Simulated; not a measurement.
## SCF questions for TiGa$_{3}$

System: TiGa$_{3}$, an experimental structure (space group I4/mmm); the cell holds 4 atoms. Source: COD entry 1522707; it may be a high-temperature, high-pressure or metastable form.

```
Ti Ga
1.0
    -1.89450    1.89450    4.36700
     1.89450   -1.89450    4.36700
     1.89450    1.89450   -4.36700
Ti Ga
1 3
Direct
  0.00000 0.00000 0.00000
  0.50000 0.50000 0.00000
  0.75000 0.25000 0.50000
  0.25000 0.75000 0.50000
```

Site labels below count the atoms in this order, from 1.

All numbers below come from DFT, PBE, PAW, plane waves, scalar-relativistic in a development build ahead of 0.2.0.

```json
{"Plane-wave cutoff": "420 eV", "k-point mesh": "8×8×10 (Γ-centred)", "Occupations": "Fermi–Dirac smearing, 0.1 eV", "Valence electrons": "51", "Spin": "off"}
```

The starting density is a sum of atomic densities corrected by a trained network, so it is already close to self-consistency.

The mesh has less symmetry than the lattice, which lowers the symmetry of the run.

Default run: converged in 6 iterations, with no gap on the k-mesh. The search for lower states is off, and runs that name a mixer don't switch to direct minimisation.

(1) Change to Broyden, β 0.7, history 8, no preconditioner (limit 100 iterations). Does it converge, and to what?

(2) Change to Broyden, β 0.1, history 2, no preconditioner (limit 100 iterations). Does it converge, and to what?

(3) What happens with Broyden, β 0.7, preconditioner LDOS (limit 100 iterations)?

(4) Outcome with fixed occupations (limit 100 iterations)?

(5) Rank these settings by the iterations they needed, fewest first.
A. Broyden, β 0.7, history 8, no preconditioner
B. Broyden, β 0.7, preconditioner LDOS
C. linear mixing, β 0.4, Kerker
D. Broyden, β 0.7, history 2, no preconditioner
E. Broyden, β 0.1, history 2, no preconditioner

Answers

(1) Converged in 7 iterations: the same free energy.

(2) Converged in 11 iterations: the same free energy.

(3) Converged in 6 iterations: the same free energy.

(4) Input refused. inconsistent input (scf.occupations.method, magnetization): a σ = 0 step fill (method: fixed, or a smearing width below the step floor) cannot realise an odd electron count (51) without a locked total moment — the per-k integer fill puts the same N_el/2 bands in each spin channel; [...]

(5) B (6), A (7), D (9), E (11), C (19).

Run times: 6 of the runs behind this (inputs of 4 atoms) took 5.8 to 9.3 s of wall time each (median 7 s), on 2 threads of Intel Xeon Platinum 8488C (Sapphire Rapids). Launch command: `dft run input.yaml --threads 2 --pin off --max-ram 5120MiB --backend cpu --events-out ev --progress --plain --runs-dir out`. The hosts were shared with other jobs.
